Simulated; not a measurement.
# CuO (Cccm): further runs, part 2 of 2

Earlier steps stand in the parts before.

## (4) Single point, LDA, 10.61 Å³/atom (volume scaled by 0.96)

The input, input.yaml:

```yaml
crystal:
  lattice:
    - [1.9640597285, -2.1244444051, 0.0]
    - [1.9640597285, 2.1244444051, 0.0]
    - [0.0, 0.0, 5.0862447552]
  atoms:
    - { symbol: Cu, position: [0.5, 0.0, 0.0] }
    - { symbol: Cu, position: [0.0, 0.5, 0.5] }
    - { symbol: O, position: [0.5, 0.5, 0.25] }
    - { symbol: O, position: [0.5, 0.5, 0.75] }
hamiltonian:
  xc: lda
  pseudopotentials: { kind: paw }
kpoints:
  mp_grid: { grid: [9, 9, 5] }
scf:
  occupations: { method: fermi_dirac, width: 0.05 }
output:
  forces: true
  stress: true
  eigenvalues: true
```

Run with:

```sh
$ dft run input.yaml --threads 2 --pin off --max-ram 5632MiB --backend cpu --events-out ev --progress --plain --runs-dir out
```

It took 2.3 s on 2 threads of Arm Neoverse V2, shared host; peak memory 0.35 GiB.

The run converged. Its results:

- Free energy: -14219.3122 eV
- Pressure: -6.1 GPa
- Band gap on the k mesh: none (metal or under the smearing width)

Caveat: the pressure holds a Pulay correction of +0.9 GPa for the finite cutoff; the run has no spin polarisation; semilocal functionals often make such compounds metallic where correlation or magnetic order opens a gap, which also shifts bond lengths; the PAW data sets come from PBE, with cores solved anew for the run's functional, which leaves a small shift of forces and pressure.

## (5) Single point, LDA, 10.83 Å³/atom (volume scaled by 0.98)

input.yaml, as its differences from that of step 4:

```diff
@@ -2,5 +2,5 @@
   lattice:
-    - [1.9640597285, -2.1244444051, 0.0]
-    - [1.9640597285, 2.1244444051, 0.0]
-    - [0.0, 0.0, 5.0862447552]
+    - [1.977605396, -2.1390962088, 0.0]
+    - [1.977605396, 2.1390962088, 0.0]
+    - [0.0, 0.0, 5.1213234137]
   atoms:
@@ -21 +21,5 @@
   eigenvalues: true
+  write_density: true
+  write_potential: true
+  elf: true
+  volumetric_format: npy
```

Run with:

```sh
$ dft run input.yaml --threads 2 --pin off --max-ram 5632MiB --backend cpu --events-out ev --progress --plain --runs-dir out
```

It took 3.1 s on 2 threads of Arm Neoverse V2, shared host; peak memory 0.36 GiB.

It converged, with:

* Free energy: -14219.2695 eV
* Pressure: -9.3 GPa
* Band gap on the k mesh: none (metal or under the smearing width)

Caveat: the pressure holds a Pulay correction of +0.9 GPa for the finite cutoff; the run has no spin polarisation; semilocal functionals often make such compounds metallic where correlation or magnetic order opens a gap, which also shifts bond lengths; the PAW data sets come from PBE, with cores solved anew for the run's functional, which leaves a small shift of forces and pressure.

## (6) Single point, LDA, 11.05 Å³/atom

input.yaml, as its differences from that of step 5:

```diff
@@ -2,5 +2,5 @@
   lattice:
-    - [1.977605396, -2.1390962088, 0.0]
-    - [1.977605396, 2.1390962088, 0.0]
-    - [0.0, 0.0, 5.1213234137]
+    - [1.990968, -2.15355, 0.0]
+    - [1.990968, 2.15355, 0.0]
+    - [0.0, 0.0, 5.155928]
   atoms:
@@ -21,5 +21 @@
   eigenvalues: true
-  write_density: true
-  write_potential: true
-  elf: true
-  volumetric_format: npy
```

Potentials or basis: built-in PAW.

Run with:

```sh
$ dft run input.yaml --threads 2 --pin off --max-ram 5632MiB --backend cpu --events-out ev --progress --plain --runs-dir out
```

Run time: 2.3 s. Hardware: 2 threads of Arm Neoverse V2, shared host; peak memory 0.35 GiB.

The run converged. Its results:

- Free energy: -14219.2099 eV
- Pressure: -12.2 GPa
- Band gap on the k mesh: none (metal or under the smearing width)

Caveat: the pressure holds a Pulay correction of +0.9 GPa for the finite cutoff; the run has no spin polarisation; semilocal functionals often make such compounds metallic where correlation or magnetic order opens a gap, which also shifts bond lengths; the PAW data sets come from PBE, with cores solved anew for the run's functional, which leaves a small shift of forces and pressure.

## (7) Single point, LDA, 11.27 Å³/atom (volume scaled by 1.02)

input.yaml, as its differences from that of step 6:

```diff
@@ -2,5 +2,5 @@
   lattice:
-    - [1.990968, -2.15355, 0.0]
-    - [1.990968, 2.15355, 0.0]
-    - [0.0, 0.0, 5.155928]
+    - [2.0041536028, -2.1678123362, 0.0]
+    - [2.0041536028, 2.1678123362, 0.0]
+    - [0.0, 0.0, 5.1900742137]
   atoms:
```

Run with:

```sh
$ dft run input.yaml --threads 2 --pin off --max-ram 5632MiB --backend cpu --events-out ev --progress --plain --runs-dir out
```

Run time: 2.3 s. Hardware: 2 threads of Arm Neoverse V2, shared host; peak memory 0.35 GiB.

It converged, with:

```
Free energy            : -14219.1354 eV
Pressure               : -14.7 GPa
Band gap on the k mesh : none (metal or under the smearing width)
```

Caveat: the pressure holds a Pulay correction of +0.8 GPa for the finite cutoff; the run has no spin polarisation; semilocal functionals often make such compounds metallic where correlation or magnetic order opens a gap, which also shifts bond lengths; the PAW data sets come from PBE, with cores solved anew for the run's functional, which leaves a small shift of forces and pressure.

## (8) Single point, LDA, 11.50 Å³/atom (volume scaled by 1.04)

input.yaml, as its differences from that of step 7:

```diff
@@ -2,5 +2,5 @@
   lattice:
-    - [2.0041536028, -2.1678123362, 0.0]
-    - [2.0041536028, 2.1678123362, 0.0]
-    - [0.0, 0.0, 5.1900742137]
+    - [2.0171679519, -2.1818894341, 0.0]
+    - [2.0171679519, 2.1818894341, 0.0]
+    - [0.0, 0.0, 5.2237769386]
   atoms:
@@ -21 +21,5 @@
   eigenvalues: true
+  write_density: true
+  write_potential: true
+  elf: true
+  volumetric_format: npy
```

Run with:

```sh
$ dft run input.yaml --threads 2 --pin off --max-ram 5632MiB --backend cpu --events-out ev --progress --plain --runs-dir out
```

Run time: 3.6 s. Hardware: 2 threads of Arm Neoverse V2, shared host; peak memory 0.36 GiB.

Results (log left out):

| Item | Value |
| --- | --- |
| Free energy | -14219.0478 eV |
| Pressure | -17.0 GPa |
| Band gap on the k mesh | none (metal or under the smearing width) |

Caveat: the pressure holds a Pulay correction of +0.8 GPa for the finite cutoff; the run has no spin polarisation; semilocal functionals often make such compounds metallic where correlation or magnetic order opens a gap, which also shifts bond lengths; the PAW data sets come from PBE, with cores solved anew for the run's functional, which leaves a small shift of forces and pressure.

## (9) Single point, LDA, 11.72 Å³/atom (volume scaled by 1.06)

input.yaml, as its differences from that of step 8:

```diff
@@ -2,5 +2,5 @@
   lattice:
-    - [2.0171679519, -2.1818894341, 0.0]
-    - [2.0171679519, 2.1818894341, 0.0]
-    - [0.0, 0.0, 5.2237769386]
+    - [2.0300165018, -2.1957871937, 0.0]
+    - [2.0300165018, 2.1957871937, 0.0]
+    - [0.0, 0.0, 5.2570503003]
   atoms:
@@ -21,5 +21 @@
   eigenvalues: true
-  write_density: true
-  write_potential: true
-  elf: true
-  volumetric_format: npy
```

Potentials or basis: built-in PAW.

Run with:

```sh
$ dft run input.yaml --threads 2 --pin off --max-ram 5632MiB --backend cpu --events-out ev --progress --plain --runs-dir out
```

It took 2.7 s on 2 threads of Arm Neoverse V2, shared host; peak memory 0.36 GiB.

The run converged. Its results:

```yaml
Free_energy: -14218.9483 eV
Pressure: -18.9 GPa
Band_gap_on_the_k_mesh: none (metal or under the smearing width)
```

Caveat: the pressure holds a Pulay correction of +0.8 GPa for the finite cutoff; the run has no spin polarisation; semilocal functionals often make such compounds metallic where correlation or magnetic order opens a gap, which also shifts bond lengths; the PAW data sets come from PBE, with cores solved anew for the run's functional, which leaves a small shift of forces and pressure.

## (10) Equation of state, LDA

This step only gathers the single runs of the series.

What came out:

```yaml
Equilibrium_volume: "10.26 Å³/atom (rough: see the caveat)"
Bulk_modulus_at_fixed_shape_and_positions: 194 GPa (rough)
```

Energy against volume, from the lowest point:
| volume (Å³/atom) | energy (meV/atom) |
| --- | --- |
| 10.390 | 0.00 |
| 10.611 | 5.92 |
| 10.832 | 16.60 |
| 11.053 | 31.49 |
| 11.274 | 50.13 |
| 11.496 | 72.04 |
| 11.717 | 96.89 |

Caveat: the minimum lies near or beyond the end of the volumes run; the cell was scaled at fixed shape and fractional positions, which overstates the stiffness of a crystal with free parameters, most of all of layers and chains; the run has no spin polarisation.

## (11) Band structure, r2SCAN

The input, input.yaml:

```yaml
crystal:
  lattice:
    - [1.990968, -2.15355, 0.0]
    - [1.990968, 2.15355, 0.0]
    - [0.0, 0.0, 5.155928]
  atoms:
    - { symbol: Cu, position: [0.5, 0.0, 0.0] }
    - { symbol: Cu, position: [0.0, 0.5, 0.5] }
    - { symbol: O, position: [0.5, 0.5, 0.25] }
    - { symbol: O, position: [0.5, 0.5, 0.75] }
hamiltonian:
  xc: r2scan
  pseudopotentials: { kind: paw }
kpoints:
  mp_grid: { grid: [9, 9, 5] }
  band_path:
    path:
      - [[0.0, 0.0, 0.0], [0.463677429, 0.463677429, 0.0], [0.0, 0.5, 0.0], [0.0, 0.5, 0.5], [0.463677429, 0.463677429, 0.5], [0.0, 0.0, 0.5], [0.0, 0.0, 0.0], [-0.5, 0.5, 0.0], [-0.463677429, 0.536322571, 0.0], [-0.463677429, 0.536322571, 0.5], [-0.5, 0.5, 0.5], [-0.5, 0.5, 0.0]]
      - [[0.0, 0.0, 0.5], [-0.5, 0.5, 0.5]]
    npoints: 14
scf:
  occupations: { method: fermi_dirac, width: 0.05 }
  n_extra_bands: 10
output:
  forces: true
  stress: true
  eigenvalues: true
  fatbands: false
  write_density: true
  write_potential: true
  elf: true
  volumetric_format: npy
```

Run with:

```sh
$ dft run input.yaml --threads 2 --pin off --max-ram 5632MiB --backend cpu --events-out ev --progress --plain --runs-dir out
```

It took 13 s on 2 threads of Arm Neoverse V2, shared host; peak memory 0.52 GiB.

It converged, with:

- Free energy: -14397.2669 eV
- Pressure: -4.9 GPa
- Band gap on the k mesh: none (metal or under the smearing width)

Stress tensor (GPa, compression positive):
```
-3.91  0.00  0.00
 0.00 -5.25  0.00
 0.00  0.00 -5.47
```

Levels at the corners of the path, in eV from the Fermi level:
```csv
point,band 23,band 24,band 25,band 26,band 27,band 28
Γ,-2.49,-2.12,0.59,0.79,1.67,6.53
X,-1.53,-1.39,-1.38,1.16,2.60,7.35
S,-1.71,-1.67,0.24,0.49,4.01,6.30
R,-2.17,-1.91,-0.16,0.68,4.64,6.30
A,-1.59,-1.59,-0.45,-0.45,4.37,4.37
Z,-1.72,-1.72,0.14,0.14,3.77,3.77
Γ,-2.49,-2.12,0.59,0.79,1.67,6.53
Y,-1.55,-1.37,-1.31,1.18,2.45,7.56
X1,-1.53,-1.39,-1.38,1.16,2.60,7.35
A1,-1.59,-1.59,-0.45,-0.45,4.37,4.37
T,-1.56,-1.56,-0.46,-0.46,4.32,4.32
Y,-1.55,-1.37,-1.31,1.18,2.45,7.56
Z,-1.72,-1.72,0.14,0.14,3.77,3.77
T,-1.56,-1.56,-0.46,-0.46,4.32,4.32
```

Caveat: the run has no spin polarisation; semilocal functionals often make such compounds metallic where correlation or magnetic order opens a gap, which also shifts bond lengths; the PAW data sets come from PBE, with cores solved anew for the run's functional, which leaves a small shift of forces and pressure. With open d or f shells a metallic result of r2SCAN can be an artefact of self-interaction; +U or a hybrid may open a gap.

## (12) The runs side by side

| task | level | cutoff (eV) | points for each segment of the path | gap on the mesh (eV) | pressure (GPa) |
| --- | --- | --- | --- | --- | --- |
| band structure | LDA | 420 | 14 | none | -12.2 |
| equation of state | LDA | 420 | - | - | - |
| band structure | r2SCAN | 500 | 14 | none | -4.9 |

Alike in all rows: potentials or basis built-in PAW; no spin polarisation; cell as given; k mesh 9 × 9 × 5; smearing fermi-dirac 0.05 eV.

Caveats: the run has no spin polarisation; semilocal functionals often make such compounds metallic where correlation or magnetic order opens a gap, which also shifts bond lengths (some runs); the PAW data sets come from PBE, with cores solved anew for the run's functional, which leaves a small shift of forces and pressure (some runs); the minimum lies near or beyond the end of the volumes run (some runs); the cell was scaled at fixed shape and fractional positions, which overstates the stiffness of a crystal with free parameters, most of all of layers and chains (some runs).

Absolute energies hang on the potentials; compare differences alone.
